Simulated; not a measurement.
**What is wrong with this input? (TiO)**

Someone meant to compute TiO with r2SCAN, plane waves and PAW and wrote this input.

```yaml
crystal:
  lattice:
    - [2.8516080131, 0.0, 0.0]
    - [-1.4258040066, 2.469564981, 0.0]
    - [0.0, 0.0, 5.567503]
  atoms:
    - { symbol: Ti, position: [0.3333333333, 0.6666666667, 0.25] }
    - { symbol: Ti, position: [0.6666666667, 0.3333333333, 0.75] }
    - { symbol: O, position: [0.0, 0.0, 0.0] }
    - { symbol: O, position: [0.0, 0.0, 0.5] }
basis:
  ecutwfc: 500
kpoints:
  mp_grid: { grid: [18, 18, 8] }
hamiltonian:
  xc: gga
scf:
  occupations: { method: gaussian, width: 0.1 }
output:
  forces: true
  stress: true
  eigenvalues: true
```

Command:

```bash
dft run input.yaml --threads 1 --pin off --max-ram 2560MiB --backend cpu --events-out ev --progress --plain --runs-dir out
```

Output, shortened:

```text
Error: YAML parse error: error: line 16 column 7: hamiltonian.xc: unknown variant `gga`, expected one of `lda`, `lda-pw`, `pw92`, `pbe`, `pbesol`, `rpbe`, `revpbe`, `blyp`, `pbe0`, `revpbe0`, `b3lyp`, `b3lyp5`, `hse06`, `wpbeh`, `hiss`, `lc_wpbe`, `cam_b3lyp`, `hf`, `r2scan`, `r2scanh`, `r2scan0`, `r2scan50`
  --> <input>:16:7
   |
14 |   mp_grid: { grid: [18, 18, 8] }
15 | hamiltonian:
16 |   xc: gga
   |       ^ hamiltonian.xc: unknown variant `gga`, expected one of `lda`, `lda-pw`, `pw92`, `pbe`, `pbesol`, `rpbe`, `revpbe`, `blyp`, `pbe0`, `revpbe0`, `b3lyp`, `b3lyp5`, `hse06`, `wpbeh`, `hiss`, `lc_wpbe`, `cam_b3lyp`, `hf`, `r2scan`, `r2scanh`, `r2scan0`, `r2scan50`
17 | scf:
18 |   occupations: { method: gaussian, width: 0.1 }
   |
```

**Question.** Name the fault and the cure.

**Answer.** The fault is a functional's name that the program doesn't know. The name isn't in the program's list. The cure is a listed name.

Fix:

```diff
 hamiltonian:
-  xc: gga
+  xc: r2scan
```

Result of the mended run: a pressure of -5.33 GPa, no gap.

Time of the mended run: 22 s on 1 thread of Arm Neoverse V2 (shared host), peak memory 0.53 GiB.

This form isn't the usual stable structure of the compound.